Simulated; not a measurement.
## NbC (Niobocarbide): single point with PBEsol

Crystal: NbC (Niobocarbide).

```
CELL_PARAMETERS angstrom
0.00000 2.23455 2.23455
2.23455 0.00000 2.23455
2.23455 2.23455 0.00000
ATOMIC_POSITIONS crystal
Nb 0.00000 0.00000 0.00000
C 0.50000 0.50000 0.50000
```

| Item | Value |
| --- | --- |
| Program | unnamed code |
| Task | single point |
| Functional | PBEsol |
| Potentials or basis | all-electron LAPW, scalar-relativistic |
| Cutoff | 288 eV (chosen from the basis error) |
| Basis error allowed | 0.001 eV/atom |
| k mesh | 10 × 10 × 10 |
| Occupations | fermi-dirac, width 0.05 eV |
| Spin | no spin polarisation |

| Item | Value |
| --- | --- |
| Pressure | -4.2 GPa |
| Band gap on the k mesh | none (metal or under the smearing width) |
| Loewdin charges | Nb +0.69; C -0.64 e |

Levels at points of the mesh, in eV from the Fermi level:
| k point | band 15 | band 16 | band 17 | band 18 | band 19 | band 20 | band 21 | band 22 | band 23 | band 24 |
| --- | --- | --- | --- | --- | --- | --- | --- | --- | --- | --- |
| (0.00, 0.00, 0.00) | -13.34 | -1.27 | -1.27 | -1.27 | -0.13 | -0.13 | -0.13 | 0.41 | 0.41 | 7.71 |
| (0.00, 0.00, -0.50) | -9.63 | -7.52 | -5.06 | -5.06 | 2.22 | 2.22 | 3.65 | 5.79 | 9.04 | 9.04 |
| (0.00, -0.50, -0.50) | -11.99 | -4.15 | -3.78 | -1.23 | -1.23 | 2.06 | 3.32 | 3.32 | 6.60 | 10.06 |

Run time: 7.8 s on 1 thread of Arm Neoverse V2, with other jobs on the host, peak memory 0.29 GiB.
